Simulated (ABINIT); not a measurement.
Write the native input for ABINIT 10.8.3 (patched build) that does the following.

* Task: equation of state
* Functional: PBE
* Potentials or basis: JTH PAW PBE v2.0
* Cutoff: 707 eV
* k mesh: 10 × 10 × 5
* Occupations: fermi-dirac, width 0.05 eV
* Spin: no spin polarisation
* Fine-grid cutoff: 1306.15 eV

The system is CuO (Tenorite).

```
Cu O
1.0
     2.34185   -1.71130    0.00000
     2.34185    1.71130    0.00000
    -0.85003    0.00000    5.05787
Cu O
2 2
Cartesian
  0.7459 -0.8557 2.5289
  1.1709 0.8557 0.0000
  1.7043 0.2793 3.7934
  2.1293 -0.2793 1.2645
```

The input as run:

run.abi

```
# Datasets: one volume each
ndtset 7
scalecart1 3*0.9795861087
scalecart2 3*0.9864848297
scalecart3 3*0.9932883884
scalecart4 3*1.0000000000
scalecart5 3*1.0066227096
scalecart6 3*1.0131594038
scalecart7 3*1.0196128224

# Pseudopotentials
pp_dirpath "./"
pseudos "Cu.GGA_PBE-JTH.xml, O.GGA_PBE-JTH.xml"

# Structure
acell 5.4811209356 5.4811209356 9.692027348
rprim
     0.8073996500    -0.5900049196     0.0000000000
     0.8073996500     0.5900049196     0.0000000000
    -0.1657361228     0.0000000000     0.9861701362
ntypat 2
znucl 29 8
natom 4
typat 1 1 2 2
chkprim 0
chksymtnons 0
tolsym 1.0e-6
xred
     0.5000000000     0.0000000000     0.5000000000
     0.0000000000     0.5000000000     0.0000000000
     0.4184000000     0.5816000000     0.7500000000
     0.5816000000     0.4184000000     0.2500000000

# Plane-wave basis
ecut 26.0
pawecutdg 48.0
pawxcdev 0

# k points
kptopt 1
ngkpt 10 10 5
nshiftk 1
shiftk 0.0 0.0 0.0

# Exchange and correlation
ixc 11

# Bands and occupations
nband 30
occopt 3
tsmear 0.05 eV

# SCF cycle
nstep 100
tolvrs 1.0e-9

# Output
iomode 3
prtwf 0
prtden 0
prteig 0
prtebands 0
enunit 2
```

Potentials or basis: JTH PAW PBE v2.0.

Run with:

```sh
$ mpirun --bind-to none -np 4 abinit run.abi > log 2>&1
```

Results of the run:

| Quantity | Value |
| --- | --- |
| Equilibrium volume | 10.49 Å³/atom |
| Bulk modulus at fixed shape and positions | 163 GPa |
| Pressure derivative of the bulk modulus | 4.6 |

Caveat: pressures at fixed basis lie under the slope of the energies; the cell was scaled at fixed shape and fractional positions, which overstates the stiffness of a crystal with free parameters, most of all of layers and chains; the run has no spin polarisation.

Wall time 9.1 min on 4 MPI ranks on Intel(R) Xeon(R) Platinum 8488C (Sapphire Rapids), with other jobs on the host, peak memory 0.68 GiB a rank.
